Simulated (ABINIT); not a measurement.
Crystal: SnS.

```
Sn S
1.0
     0.00000    3.26514    3.26514
     3.26514    0.00000    3.26514
     3.26514    3.26514    0.00000
Sn S
1 1
Cartesian
  0.0000 0.0000 0.0000
  1.6326 1.6326 1.6326
```

Measurements of this composition are mostly on another form, of space group No. 62.

Base run:

| Quantity | Value |
| --- | --- |
| Program | ABINIT 10.8.3 (patched build) |
| Functional | TB-mBJ |
| Potentials or basis | JTH PAW LDA v2.0 |
| Cutoff | 707 eV |
| k mesh | 7 × 7 × 7 |
| Occupations | fermi-dirac, width 0.05 eV |
| Spin | no spin polarisation |

Its results: band gap on the k mesh 1.14 eV, indirect (least direct gap 1.49 eV).

Task: The run is repeated on the same cell with these changes: functional from TB-mBJ to LDA; cutoff from 707 eV to 599 eV; fine-grid cutoff from 1306.15 eV to 1197.3 eV. What comes out?

Result: Band gap on the k mesh 0.29 eV, indirect (least direct gap 0.70 eV).

Caveats: spin-orbit coupling is left out, which moves the levels of the heavy elements; the mesh misses the band edges, which the band path finds closer together; the constant c of TB-mBJ comes from the pseudo density here, which moves gaps by up to 0.3 eV between sets of potentials (some runs).

Wall time of the runs with 2 atoms in the input: LDA band structure, 1.7 min; TB-mBJ band structure, 14 min. They ran on one thread of Intel Xeon Platinum 8488C (Sapphire Rapids). Launch command: `abinit run.abi > log 2>&1`. Each time covers all that its run computed. The hosts were shared with other jobs, which can slow a run.
